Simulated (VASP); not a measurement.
# MgTe: convergence, band structure

MgTe, F-43m (no. 216), 2 atoms in the cell. PBE; PAW potentials Te, Mg (PBE set). VASP 6.6.1.

Wanted: band energies at the path's corners within 0.1 eV; smallest gap over path and mesh within 0.05 eV.

What the run is for: bands; Route: KPOINTS_OPT.

Caution: the series after EDIFF ran at its loose choice, so their scatter is partly unfinished convergence.

Band energies at the path's corners: the two highest filled and two next bands alone, counted from the valence top.

POSCAR:
```
MgTe
1.0
    0.0000000000      3.2319988239      3.2319988239
    3.2319988239      0.0000000000      3.2319988239
    3.2319988239      3.2319988239      0.0000000000
Te Mg
1 1
Direct
    0.2500000000      0.2500000000      0.2500000000
    0.0000000000      0.0000000000      0.0000000000
```

The series start from Plane-wave cutoff (eV): 230; k-point mesh: 5 × 5 × 5; Electronic threshold (eV): 1e-6; Precision mode (PREC): Accurate; Bands in all (NBANDS): 16; Aspherical gradient terms in the spheres (LASPH): yes. Each series keeps the choices made before it, and each single choice may use up half of a tolerance.

## Plane-wave cutoff (eV)

| Plane-wave cutoff (eV) | Band energies at the path's corners, largest deviation (eV) | Smallest gap over path and mesh (eV) | Time (s) |
|---|---|---|---|
| 160 | 0.00 | 2.405 | 9.4 |
| 200 | 0.00 | 2.408 | 14 |
| 230 | 0.00 | 2.409 | 15 |
| 260 | 0.00 | 2.409 | 16 |
| 320 | 0.00 | 2.409 | 25 |
| 400 | 0.00 | 2.410 | 29 |
| 500 (reference) | 0.00 | 2.410 | 49 |

Chosen: 160, the loosest value from which every tighter one stays within half of the tolerance.

## k-point mesh

| k-point mesh | Band energies at the path's corners, largest deviation (eV) | Smallest gap over path and mesh (eV) | Time (s) |
|---|---|---|---|
| 2 × 2 × 2 | 0.15 | 2.343 | 8.5 |
| 3 × 3 × 3 | 0.04 | 2.388 | 8.6 |
| 4 × 4 × 4 | 0.01 | 2.402 | 8.9 |
| 5 × 5 × 5 | 0.00 | 2.405 | 9.4 |
| 6 × 6 × 6 | 0.00 | 2.406 | 9.9 |
| 8 × 8 × 8 (reference) | 0.00 | 2.407 | 11 |

Chosen: 3 × 3 × 3.

## Electronic threshold (eV)

| Electronic threshold (eV) | Band energies at the path's corners, largest deviation (eV) | Smallest gap over path and mesh (eV) | Time (s) |
|---|---|---|---|
| 0.001 | 0.00 | 2.375 | 3.4 |
| 0.0001 | 0.00 | 2.375 | 4.1 |
| 1e-5 | 0.00 | 2.387 | 4.3 |
| 1e-6 | 0.00 | 2.388 | 4.8 |
| 1e-7 (reference) | 0.00 | 2.388 | 5.0 |

Chosen: 0.001.

## Precision mode (PREC)

| Precision mode (PREC) | Band energies at the path's corners, largest deviation (eV) | Smallest gap over path and mesh (eV) | Time (s) |
|---|---|---|---|
| SingleN | 0.02 | 2.383 | 2.3 |
| Normal | 0.00 | 2.375 | 2.2 |
| Accurate (reference) | 0.00 | 2.375 | 3.4 |

Chosen: SingleN.

## Bands in all (NBANDS)

| Bands in all (NBANDS) | Band energies at the path's corners, largest deviation (eV) | Smallest gap over path and mesh (eV) | Time (s) |
|---|---|---|---|
| 6 | 0.00 | 2.380 | 1.5 |
| 7 | 0.00 | 2.381 | 1.6 |
| 8 | 0.00 | 2.380 | 1.7 |
| 10 | 0.00 | 2.380 | 1.8 |
| 16 | 0.00 | 2.383 | 2.3 |
| 26 (reference) | 0.00 | 2.385 | 2.8 |

Chosen: 6.

## Aspherical gradient terms in the spheres (LASPH)

| Aspherical gradient terms in the spheres (LASPH) | Band energies at the path's corners, largest deviation (eV) | Smallest gap over path and mesh (eV) | Time (s) |
|---|---|---|---|
| yes | 0.00 | 2.380 | 1.5 |
| no | 0.00 | 2.380 | 0.9 |

Chosen: yes; no would be accurate enough too and is faster here.

## All choices together

| Input | Band energies at the path's corners, largest deviation (eV) | Smallest gap over path and mesh (eV) | Time (s) |
|---|---|---|---|
| the program's defaults (naive) | 0.01 | 2.404 | 4.6 |
| chosen settings | 0.04 | 2.380 | 1.5 |
| reference settings throughout | 0.00 | 2.411 | 231 |

The tolerance is met.

## The input

INCAR:
```
SYSTEM = MgTe
  GGA = PE
  ISMEAR = 0
  SIGMA = 0.03
  LWAVE = .False.
  LCHARG = .False.
  NBANDS = 6
  PREC = SingleN
  LASPH = .True.
  LREAL = .False.
  ALGO = Normal
  EDIFF = 0.001
  NELM = 120
  GGA_COMPAT = .False.
  ENCUT = 160
  EFERMI = MIDGAP
```

KPOINTS:
```
Automatic mesh
0
Gamma
  3 3 3
  0 0 0
```

KPOINTS_OPT:
```
path GXWKGLUWLK,UX
5
line-mode
reciprocal
 0.0000000000  0.0000000000  0.0000000000  G
 0.5000000000  0.0000000000  0.5000000000  X

 0.5000000000  0.0000000000  0.5000000000  X
 0.5000000000  0.2500000000  0.7500000000  W

 0.5000000000  0.2500000000  0.7500000000  W
 0.3750000000  0.3750000000  0.7500000000  K

 0.3750000000  0.3750000000  0.7500000000  K
 0.0000000000  0.0000000000  0.0000000000  G

 0.0000000000  0.0000000000  0.0000000000  G
 0.5000000000  0.5000000000  0.5000000000  L

 0.5000000000  0.5000000000  0.5000000000  L
 0.6250000000  0.2500000000  0.6250000000  U

 0.6250000000  0.2500000000  0.6250000000  U
 0.5000000000  0.2500000000  0.7500000000  W

 0.5000000000  0.2500000000  0.7500000000  W
 0.5000000000  0.5000000000  0.5000000000  L

 0.5000000000  0.5000000000  0.5000000000  L
 0.3750000000  0.3750000000  0.7500000000  K

 0.6250000000  0.2500000000  0.6250000000  U
 0.5000000000  0.0000000000  0.5000000000  X
```

Commands:
```
cat potpaw_PBE.64/Te/POTCAR potpaw_PBE.64/Mg/POTCAR > POTCAR
mpirun -np 1 vasp_std > vasp.out
```

The naive input happens to agree within the tolerance here, in 4.6 s.

Limits: PBE gaps are mostly well below measured ones; spin-orbit coupling is off, though it shifts bands of the heavy elements by a tenth of an eV or more; 5 points a segment give these numbers, but are too few to draw the bands.

The chosen input took VASP 6.6.1 1.5 s on 1 core (AMD EPYC 9R45 (Zen 5)), a shared host.

## An input that fails: too few bands

VASP's message: The number of bands is not sufficient to hold all electrons. I am sorry, but this calculation does not make sense. If you want to calculate only selected states, you need to set either EFERMI or EREF. EREF specifies around which energy states are supposed to be calculated. I found NBANDS = 3, NELECT = ….

Changes against the starting input:
```
- NBANDS = 16
- NELM = 120
+ NBANDS = 3
+ NELM = 58
```
